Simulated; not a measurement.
Input and output for SrN₂: DFT, PBE, PAW with the program's default frozen-core files, scalar-relativistic. This run: volume at 0.9 of the series' base cell.

The base volume is that of a database entry, with shape and atoms relaxed on PAW files at held volume, so it needn't be at zero pressure; the structure needn't be the stable phase, at rest or compressed.

Command: `dft run input.yaml --threads 1 --pin off --max-ram 3072MiB --backend cpu --events-out ev --progress --plain --runs-dir out` It took 5.4 s on 1 thread of Intel(R) Xeon(R) Platinum 8488C (Sapphire Rapids), on a shared host, peak memory 0.45 GiB.

```yaml
crystal:
  lattice:
    - [-1.8307809134, 1.8307809134, 3.0663534255]
    - [1.8307809134, -1.8307809134, 3.0663534255]
    - [1.8307809134, 1.8307809134, -3.0663534255]
  atoms:
    - { symbol: Sr, position: [0.0, 0.0, 0.0] }
    - { symbol: "N", position: [0.6016130857, 0.6016130857, 0.0] }
    - { symbol: "N", position: [0.3983869143, 0.3983869143, 0.0] }
kpoints:
  mp_grid: { grid: [13, 13, 13] }
  band_path:
    path:
      - [0.0, 0.0, 0.0]
      - [0.0, 0.0, 0.5]
      - [0.25, 0.25, 0.25]
      - [0.0, 0.5, 0.0]
      - [0.0, 0.0, 0.0]
      - [0.5, 0.5, -0.5]
      - [0.3391185971, 0.6608814029, -0.3391185971]
      - [-0.3391185971, 0.3391185971, 0.3391185971]
      - [0.0, 0.0, 0.0]
    npoints: 6
scf:
  occupations: { method: fermi_dirac, width: 0.05 }
hamiltonian:
  xc: pbe
  pseudopotentials: { kind: paw }
output:
  forces: true
  stress: true
  eigenvalues: true
  populations: true
```

Output:

```
Engine: dft
Pseudopotentials: kind: paw
Pseudopotential: Sr, paw, valence charge 10, recommended cutoff 420 eV (normal), Sr.paw
Pseudopotential: N, paw, valence charge 5, recommended cutoff 420 eV (normal), N.paw
Functional definition: PBE
  parameter kappa = 0.804
  parameter beta = 0.06672455060314922
  exchange = pbe_x(kappa = kappa, mu = beta*pi^2/3)
  correlation = pbe_c(beta = beta)
Crystal: 3 atoms, lattice volume = 41.111 Å³
Basis set: ecut = 420 eV, 791 PW (Γ), exchange–correlation on 54×54×54 points (8 copies of the dense FFT grid, shifted against one another)
Bands: 14, of which v1, the nominal top of the filled ones, is band 10 counted from 1 (9 counted from 0)
Symmetry: 16 space group operations
Space group: I4/mmm (ITA 139), of the structure as read, at distance tolerance 3.5e-5 Å
k-points: 196 of 2197
Non-local potential: Sr, projectors of the file, l = 0: 3, l = 1: 2, l = 2: 2
Non-local potential: N, projectors of the file, l = 0: 2, l = 1: 2, l = 2: 1
PAW form: soft (Blöchl's): semilocal exchange-correlation on the pseudo side does not see the compensation charge
PAW one-centre angular grid: Sr, 110 points (default); XC on 64 Gauss nodes
PAW one-centre angular grid: N, 110 points (default); XC on 64 Gauss nodes
Initial density: superposition of atomic densities (neutral atoms: chi_scale 0, normalization atom), corrected by the library's trained network
Initial wavefunctions: pseudopotential atomic-orbital guess
Functional: x = pbe(κ = 0.804, μ = 0.2195149727645171), c = pbe(β = 0.06672455060314922)
SCF iter   1: F=—  HF=-4313.514258 eV  |F-HF|=—  |Δ(HF+E_count)|=         —  Δρ=2.09e-3  dr2=7.54e-4  ethr=1.77e-3  ⟨swp⟩=6.8  Hψ=19385  notcnv=0
preconditioner: auto → Kerker (q_TF=auto, 2.420 Å⁻¹)  [metal: Δε(μ)=0.010 eV  Ē_g=15.688 eV  σ=0.050 eV  W_gap=0.05  n_scr=10 (ndim 8)  ℏωp=24.6 eV  f_vac=0.000  D(μ)=1.47/eV (n_scr^D=14)]
SCF iter   2: F=—  HF=-4313.516792 eV  |F-HF|=—  |Δ(HF+E_count)|=   2.53e-3  Δρ=1.23e-3  dr2=4.20e-4  ethr=3.77e-6  ⟨swp⟩=3.2  Hψ=7026  notcnv=0
SCF iter   3: F=—  HF=-4313.517401 eV  |F-HF|=—  |Δ(HF+E_count)|=   6.09e-4  Δρ=7.07e-4  dr2=1.79e-4  ethr=2.10e-6  ⟨swp⟩=2.1  Hψ=4592  notcnv=0
SCF iter   4: F=—  HF=-4313.517348 eV  |F-HF|=—  |Δ(HF+E_count)|=   5.28e-5  Δρ=2.06e-4  dr2=1.32e-5  ethr=8.93e-7  ⟨swp⟩=2.0  Hψ=3607  notcnv=0
SCF iter   5: F=—  HF=-4313.517325 eV  |F-HF|=—  |Δ(HF+E_count)|=   2.34e-5  Δρ=3.23e-5  dr2=3.27e-7  ethr=6.59e-8  ⟨swp⟩=2.3  Hψ=3967  notcnv=0
SCF iter   6: F=-4313.517325 eV  HF=-4313.517325 eV  |F-HF|=1.75e-9  |Δ(HF+E_count)|=   2.41e-7  Δρ=3.22e-6  dr2=2.28e-9  ethr=5.00e-10  ⟨swp⟩=7.6  Hψ=14736  notcnv=0
SCF 1 converged in 6 iterations: F = -4313.517325 eV  dr2 = 2.28e-9
  greatest PAW one-centre occupation: 0.986 electrons in one spin orbital (limit 2), on the Sr atom at site 0 (counted from 0), in its partial waves of l = 0
NSCF: frozen V_eff on 49 k-points
SCF converged after 6 iterations
Free energy (F): -4313.517325 eV
Harris-Foulkes:  -4313.517325 eV  (|F-HF|=1.75e-9)
Internal energy: -4313.505393 eV  (E = F + TS)
E sigma→0 (E₀):  -4313.511359 eV
Entropy (-TS):   -0.011932 eV (-3.977 meV/atom)
Fermi energy:    10.737774 eV
--- Per-component energies (eV) ---
  E_band       = -63.401255
  E_kinetic    = 510.414039
  E_local      = -966.008747  (includes V_loc(G=0)·N_el)
  E_nonlocal   = 295.037930
  E_hartree    = 245.965331
  E_xc         = -294.655231
  E_vxc        = -316.295750  (∫ρ·V_xc dr)
  E_paw        = -2948.869325  (= ΣΔE_a)
  E_vpaw       = -78.479168  (= ΣTr[D̂ρ^β])
  E_aug_tail   = 0.000193  (compensation charges beyond the density's cutoff)
  E_ewald      = -1155.389584
  E_smearing   = -0.011932  (= −TS)
  E_closure    = -0.000000  (closes the sum)
  Σ components = -4313.517325   (vs F -4313.517325, Δ=0.00e0)
--- Forces (eV/Å), atoms counted from 1 ---
  atom   1  Sr     0.00000000     0.00000000    -0.00000000
  atom   2  N     -0.00000000    -0.00000000    -0.00090519
  atom   3  N      0.00000000    -0.00000000     0.00090519
  max |Σ_I F_I| component: 7.81e-18 eV/Å
--- Stress (GPa, compression-positive) ---
       10.867697       0.000000      -0.000000
        0.000000      10.867697       0.000000
        0.000000      -0.000000      10.839573
  P = ⅓ Tr σ = 10.8583 GPa (108.583 kbar)
--- Band table (eV; the first three rows and the last of 196) ---
  k-point 0: bands = ["-24.1574", "-11.1738", "-6.1273", "-6.1273", "-5.9816", "0.7651", "3.0429", "4.6626", "4.6626", "9.6183", "9.6183", "12.9814", "13.8734", "16.0379"]
  k-point 1: bands = ["-24.1492", "-11.2102", "-6.1550", "-6.0697", "-5.9987", "0.7454", "3.0567", "4.4598", "4.6481", "9.4797", "9.8215", "13.2476", "14.1696", "16.3317"]
  k-point 2: bands = ["-24.1268", "-11.2865", "-6.2311", "-6.0473", "-5.9753", "0.7058", "3.0779", "4.1046", "4.6196", "9.1256", "10.3658", "14.0051", "14.7682", "17.1962"]
  k-point 195: bands = ["-24.0816", "-11.1447", "-6.9734", "-6.2967", "-6.2914", "0.7197", "4.3651", "4.4008", "4.8501", "11.4882", "12.0557", "12.1022", "15.6736", "17.0398"]
--- Löwdin populations: 3 sites ---
  site symbol       q [e]
     0     Sr      8.2854
     1      N      5.6438
     2      N      5.6438
  spilling = 0.021349 (of n_electrons = 20.000000)
```

populations.tsv:

```
# site	symbol	l	j	q
# orbitals = lowdin
# n_electrons = 20.000000
# spilling = 0.021349
0	Sr	0_4S	-	1.956695
0	Sr	0_5S	-	0.357849
0	Sr	1_4P	-	5.970848
1	N	0_2S	-	1.574311
1	N	1_2P	-	4.069501
2	N	0_2S	-	1.574311
2	N	1_2P	-	4.069501
```

Next run (shape and atoms relaxed at 0.75 of the base cell's volume), as changes to the input before:

```diff
   lattice:
-    - [-1.8307809134, 1.8307809134, 3.0663534255]
-    - [1.8307809134, -1.8307809134, 3.0663534255]
-    - [1.8307809134, 1.8307809134, -3.0663534255]
+    - [-1.7312800516, 1.7312800516, 2.8574528046]
+    - [1.7312800516, -1.7312800516, 2.8574528046]
+    - [1.7312800516, 1.7312800516, -2.8574528046]
   atoms:
-    - { symbol: "N", position: [0.6016130857, 0.6016130857, 0.0] }
-    - { symbol: "N", position: [0.3983869143, 0.3983869143, 0.0] }
+    - { symbol: "N", position: [0.59929214, 0.59929214, 0.0] }
+    - { symbol: "N", position: [0.40070786, 0.40070786, 0.0] }
 kpoints:
   mp_grid: { grid: [13, 13, 13] }
-  band_path:
-    path:
-      - [0.0, 0.0, 0.0]
-      - [0.0, 0.0, 0.5]
-      - [0.25, 0.25, 0.25]
-      - [0.0, 0.5, 0.0]
-      - [0.0, 0.0, 0.0]
-      - [0.5, 0.5, -0.5]
-      - [0.3391185971, 0.6608814029, -0.3391185971]
-      - [-0.3391185971, 0.3391185971, 0.3391185971]
-      - [0.0, 0.0, 0.0]
-    npoints: 6
 scf:
   stress: true
-  eigenvalues: true
-  populations: true
+relax:
+  f_tol: 0.01
+  max_steps: 30
+  cell: { stress_tol: 0.17, fix: [volume] }
```

Results part of the output:

```
basis re-selected at this cell: Δ(F+E_penalty+E_count) = -6.291e-5 eV, ΔP = -0.010 GPa vs the last step (what re-selecting the basis moved, of the pressure what is left beyond the Pulay correction that the steps carried, after the strain that the cell walked since its last selection, with what the two solves' SCF thresholds leave and, on support functions, any second-order correction that the steps lacked; it is no measure of the basis error at this ecutwfc). This SCF's stress stands 1.49e-1 GPa from its target on what of the cell is left free (relax.cell.stress_tol is 1.70e-1 GPa) and its largest allowed force component is 2.09e-3 eV/Å (relax.f_tol is 1.00e-2 eV/Å): within both
SCF converged after 4 iterations
Free energy (F): -4312.493639 eV
Harris-Foulkes:  -4312.493639 eV  (|F-HF|=2.45e-10)
Internal energy: -4312.482494 eV  (E = F + TS)
E sigma→0 (E₀):  -4312.488067 eV
Entropy (-TS):   -0.011145 eV (-3.715 meV/atom)
Fermi energy:    12.944560 eV
--- Per-component energies (eV) ---
  E_band       = -14.892063
  E_kinetic    = 521.142470
  E_local      = -855.974750  (includes V_loc(G=0)·N_el)
  E_nonlocal   = 296.894678
  E_hartree    = 211.529998
  E_xc         = -297.908773
  E_vxc        = -320.714334  (∫ρ·V_xc dr)
  E_paw        = -2949.585311  (= ΣΔE_a)
  E_vpaw       = -79.300402  (= ΣTr[D̂ρ^β])
  E_aug_tail   = 0.000197  (compensation charges beyond the density's cutoff)
  E_ewald      = -1238.581003
  E_smearing   = -0.011145  (= −TS)
  E_closure    = -0.000000  (closes the sum)
  Σ components = -4312.493639   (vs F -4312.493639, Δ=0.00e0)
--- Forces (eV/Å), atoms counted from 1 ---
  atom   1  Sr     0.00000000     0.00000000     0.00000000
  atom   2  N      0.00000000    -0.00000000    -0.00209019
  atom   3  N      0.00000000    -0.00000000     0.00209019
  max |Σ_I F_I| component: 8.67e-18 eV/Å
--- Stress (GPa, compression-positive) ---
       41.413162       0.000000       0.000000
        0.000000      41.413162      -0.000000
        0.000000      -0.000000      41.636779
  P = ⅓ Tr σ = 41.4877 GPa (414.877 kbar)
--- Relaxed structure (6 steps of the walk, 5 accepted, 1 SCFs on fresh bases) ---
  F+E_penalty+E_count = -4312.49363887 eV   max|allowed force component| = 2.090e-3 eV/Å   (the final SCF, on the basis selected at the relaxed cell)
  cell:  # Å, volume = 34.2589 Å³
    - [-1.7078175304432806, 1.7078175304432806, 2.9365052497842163]
    - [1.7078175304432806, -1.7078175304432806, 2.9365052497842163]
    - [1.7078175304432806, 1.7078175304432806, -2.9365052497842163]
  atoms:
    - { symbol: Sr, position: [4.015629925248933e-19, 4.015629925248907e-19, -2.80093120191886e-33] }
    - { symbol: N, position: [0.6051530723637023, 0.6051530723637023, 9.18335439966512e-34] }
    - { symbol: N, position: [0.3948469276362976, 0.3948469276362976, 1.1329441331564432e-33] }
```

Next run (volume at 0.75 of the series' base cell), as changes to the input before:

```diff
   lattice:
-    - [-1.7312800516, 1.7312800516, 2.8574528046]
-    - [1.7312800516, -1.7312800516, 2.8574528046]
-    - [1.7312800516, 1.7312800516, -2.8574528046]
+    - [-1.7078175304, 1.7078175304, 2.9365052498]
+    - [1.7078175304, -1.7078175304, 2.9365052498]
+    - [1.7078175304, 1.7078175304, -2.9365052498]
   atoms:
-    - { symbol: "N", position: [0.59929214, 0.59929214, 0.0] }
-    - { symbol: "N", position: [0.40070786, 0.40070786, 0.0] }
+    - { symbol: "N", position: [0.6051530724, 0.6051530724, 0.0] }
+    - { symbol: "N", position: [0.3948469276, 0.3948469276, 0.0] }
 kpoints:
   mp_grid: { grid: [13, 13, 13] }
+  band_path:
+    path:
+      - [0.0, 0.0, 0.0]
+      - [0.0, 0.0, 0.5]
+      - [0.25, 0.25, 0.25]
+      - [0.0, 0.5, 0.0]
+      - [0.0, 0.0, 0.0]
+      - [0.5, 0.5, -0.5]
+      - [0.3345593001, 0.6654406999, -0.3345593001]
+      - [-0.3345593001, 0.3345593001, 0.3345593001]
+      - [0.0, 0.0, 0.0]
+    npoints: 6
 scf:
   stress: true
-relax:
-  f_tol: 0.01
-  max_steps: 30
-  cell: { stress_tol: 0.17, fix: [volume] }
+  eigenvalues: true
+  populations: true
+  write_density: true
+  write_potential: true
+  elf: true
+  volumetric_format: npy
```

Command: `dft run input.yaml --threads 1 --pin off --max-ram 3072MiB --backend cpu --events-out ev --progress --plain --runs-dir out` It took 5 s on 1 thread of Intel(R) Xeon(R) Platinum 8488C (Sapphire Rapids) (shared host), peak memory 0.42 GiB.

Results part of the output:

```
SCF 1 converged in 6 iterations: F = -4312.493639 eV  dr2 = 3.92e-8
  greatest PAW one-centre occupation: 0.987 electrons in one spin orbital (limit 2), on the Sr atom at site 0 (counted from 0), in its partial waves of l = 0
NSCF: frozen V_eff on 49 k-points
SCF converged after 6 iterations
Free energy (F): -4312.493639 eV
Harris-Foulkes:  -4312.493639 eV  (|F-HF|=6.44e-10)
Internal energy: -4312.482494 eV  (E = F + TS)
E sigma→0 (E₀):  -4312.488067 eV
Entropy (-TS):   -0.011144 eV (-3.715 meV/atom)
Fermi energy:    12.944657 eV
--- Per-component energies (eV) ---
  E_band       = -14.890407
  E_kinetic    = 521.141417
  E_local      = -855.972220  (includes V_loc(G=0)·N_el)
  E_nonlocal   = 296.893990
  E_hartree    = 211.528777
  E_xc         = -297.908572
  E_vxc        = -320.714099  (∫ρ·V_xc dr)
  E_paw        = -2949.585079  (= ΣΔE_a)
  E_vpaw       = -79.300006  (= ΣTr[D̂ρ^β])
  E_aug_tail   = 0.000197  (compensation charges beyond the density's cutoff)
  E_ewald      = -1238.581004
  E_smearing   = -0.011144  (= −TS)
  E_closure    = -0.000000  (closes the sum)
  Σ components = -4312.493639   (vs F -4312.493639, Δ=0.00e0)
--- Forces (eV/Å), atoms counted from 1 ---
  atom   1  Sr     0.00000000    -0.00000000    -0.00000000
  atom   2  N     -0.00000000     0.00000000    -0.00186897
  atom   3  N      0.00000000     0.00000000     0.00186897
  max |Σ_I F_I| component: 6.94e-18 eV/Å
--- Stress (GPa, compression-positive) ---
       41.413229       0.000000       0.000000
        0.000000      41.413229       0.000000
        0.000000       0.000000      41.638701
  P = ⅓ Tr σ = 41.4884 GPa (414.884 kbar)
--- Band table (eV; the first three rows and the last of 196) ---
  k-point 0: bands = ["-21.3298", "-9.1781", "-3.2096", "-3.2096", "-3.0466", "3.1619", "4.8851", "7.1254", "7.1254", "11.5547", "11.5547", "15.1939", "17.4611", "19.1667"]
  k-point 1: bands = ["-21.3093", "-9.2562", "-3.2649", "-3.0826", "-3.0786", "3.1352", "4.9172", "6.7742", "7.1172", "11.3775", "11.8223", "15.5391", "17.8149", "19.6024"]
  k-point 2: bands = ["-21.2532", "-9.4233", "-3.4156", "-3.1706", "-2.8654", "3.0935", "4.9829", "6.1592", "7.1155", "10.9308", "12.5272", "16.5162", "18.4114", "20.9337"]
  k-point 195: bands = ["-21.1532", "-9.2162", "-4.9271", "-3.5155", "-3.5032", "3.7416", "6.8594", "6.9017", "7.2058", "13.5883", "14.5177", "14.5618", "19.7475", "20.3387"]
--- Löwdin populations: 3 sites ---
  site symbol       q [e]
     0     Sr      8.2649
     1      N      5.6585
     2      N      5.6585
  spilling = 0.020902 (of n_electrons = 20.000000)
```

Next run (shape and atoms relaxed at 0.6 of the base cell's volume), as changes to the input before:

```diff
   lattice:
-    - [-1.7078175304, 1.7078175304, 2.9365052498]
-    - [1.7078175304, -1.7078175304, 2.9365052498]
-    - [1.7078175304, 1.7078175304, -2.9365052498]
+    - [-1.6071780311, 1.6071780311, 2.6526242061]
+    - [1.6071780311, -1.6071780311, 2.6526242061]
+    - [1.6071780311, 1.6071780311, -2.6526242061]
   atoms:
-    - { symbol: "N", position: [0.6051530724, 0.6051530724, 0.0] }
-    - { symbol: "N", position: [0.3948469276, 0.3948469276, 0.0] }
+    - { symbol: "N", position: [0.59929214, 0.59929214, 0.0] }
+    - { symbol: "N", position: [0.40070786, 0.40070786, 0.0] }
 kpoints:
   mp_grid: { grid: [13, 13, 13] }
-  band_path:
-    path:
-      - [0.0, 0.0, 0.0]
-      - [0.0, 0.0, 0.5]
-      - [0.25, 0.25, 0.25]
-      - [0.0, 0.5, 0.0]
-      - [0.0, 0.0, 0.0]
-      - [0.5, 0.5, -0.5]
-      - [0.3345593001, 0.6654406999, -0.3345593001]
-      - [-0.3345593001, 0.3345593001, 0.3345593001]
-      - [0.0, 0.0, 0.0]
-    npoints: 6
 scf:
   stress: true
-  eigenvalues: true
-  populations: true
   write_density: true
   volumetric_format: npy
+relax:
+  f_tol: 0.01
+  max_steps: 30
+  cell: { stress_tol: 0.37, fix: [volume] }
```

Results part of the output:

```
basis re-selected at this cell: Δ(F+E_penalty+E_count) = -1.532e-3 eV, ΔP = +0.089 GPa vs the last step (what re-selecting the basis moved, of the pressure what is left beyond the Pulay correction that the steps carried, after the strain that the cell walked since its last selection, with what the two solves' SCF thresholds leave and, on support functions, any second-order correction that the steps lacked; it is no measure of the basis error at this ecutwfc). This SCF's stress stands 3.19e-1 GPa from its target on what of the cell is left free (relax.cell.stress_tol is 3.70e-1 GPa) and its largest allowed force component is 2.99e-3 eV/Å (relax.f_tol is 1.00e-2 eV/Å): within both
SCF converged after 4 iterations
Free energy (F): -4309.321304 eV
Harris-Foulkes:  -4309.321304 eV  (|F-HF|=1.44e-10)
Internal energy: -4309.311904 eV  (E = F + TS)
E sigma→0 (E₀):  -4309.316604 eV
Entropy (-TS):   -0.009400 eV (-3.133 meV/atom)
Fermi energy:    16.283831 eV
--- Per-component energies (eV) ---
  E_band       = 55.476684
  E_kinetic    = 539.968916
  E_local      = -723.687305  (includes V_loc(G=0)·N_el)
  E_nonlocal   = 300.638009
  E_hartree    = 173.566113
  E_xc         = -303.140068
  E_vxc        = -327.764357  (∫ρ·V_xc dr)
  E_paw        = -2950.897982  (= ΣΔE_a)
  E_vpaw       = -80.810893  (= ΣTr[D̂ρ^β])
  E_aug_tail   = 0.000199  (compensation charges beyond the density's cutoff)
  E_ewald      = -1345.759786
  E_smearing   = -0.009400  (= −TS)
  E_closure    = 0.000000  (closes the sum)
  Σ components = -4309.321304   (vs F -4309.321304, Δ=0.00e0)
--- Forces (eV/Å), atoms counted from 1 ---
  atom   1  Sr    -0.00000000    -0.00000000    -0.00000000
  atom   2  N     -0.00000000     0.00000000    -0.00299372
  atom   3  N      0.00000000    -0.00000000     0.00299372
  max |Σ_I F_I| component: 3.47e-18 eV/Å
--- Stress (GPa, compression-positive) ---
      119.331666       0.000000       0.000000
        0.000000     119.331666      -0.000000
        0.000000      -0.000000     119.810911
  P = ⅓ Tr σ = 119.4914 GPa (1194.914 kbar)
--- Band table (eV; the first three rows and the last of 196) ---
  k-point 0: bands = ["-17.6815", "-5.9794", "0.7907", "0.7907", "1.0296", "6.7858", "7.6137", "10.9939", "10.9939", "14.4167", "14.4167", "18.3687", "22.7151", "23.6662"]
  k-point 1: bands = ["-17.6273", "-6.1632", "0.6745", "0.9638", "1.0795", "6.7448", "7.6807", "10.3604", "11.0093", "14.1770", "14.7982", "18.8335", "23.0808", "24.3882"]
  k-point 2: bands = ["-17.4769", "-6.5573", "0.3654", "0.7737", "1.5949", "6.7093", "7.8545", "9.2283", "11.0841", "13.5835", "15.7789", "20.1361", "23.5720", "26.4189"]
  k-point 195: bands = ["-17.2223", "-6.2700", "-2.5124", "0.1906", "0.2222", "8.7646", "10.6412", "10.9231", "10.9691", "16.5754", "18.2461", "18.2830", "25.1224", "25.9308"]
--- Relaxed structure (5 steps of the walk, 5 accepted, 1 SCFs on fresh bases) ---
  F+E_penalty+E_count = -4309.32130418 eV   max|allowed force component| = 2.994e-3 eV/Å   (the final SCF, on the basis selected at the relaxed cell)
  cell:  # Å, volume = 27.4071 Å³
    - [-1.5721856376618686, 1.5721856376618684, 2.7720180501542924]
    - [1.5721856376618686, -1.5721856376618684, 2.7720180501542924]
    - [1.5721856376618686, 1.5721856376618684, -2.7720180501542924]
  atoms:
    - { symbol: Sr, position: [-2.1117620851180845e-19, -2.111762085118103e-19, -1.8662666325903407e-33] }
    - { symbol: N, position: [0.6094632167037506, 0.6094632167037506, 1.2447510767099209e-33] }
    - { symbol: N, position: [0.39053678329624936, 0.39053678329624936, 1.1523995265711354e-33] }
```

The structure type is held throughout; the real material can change phase at far lower pressure.
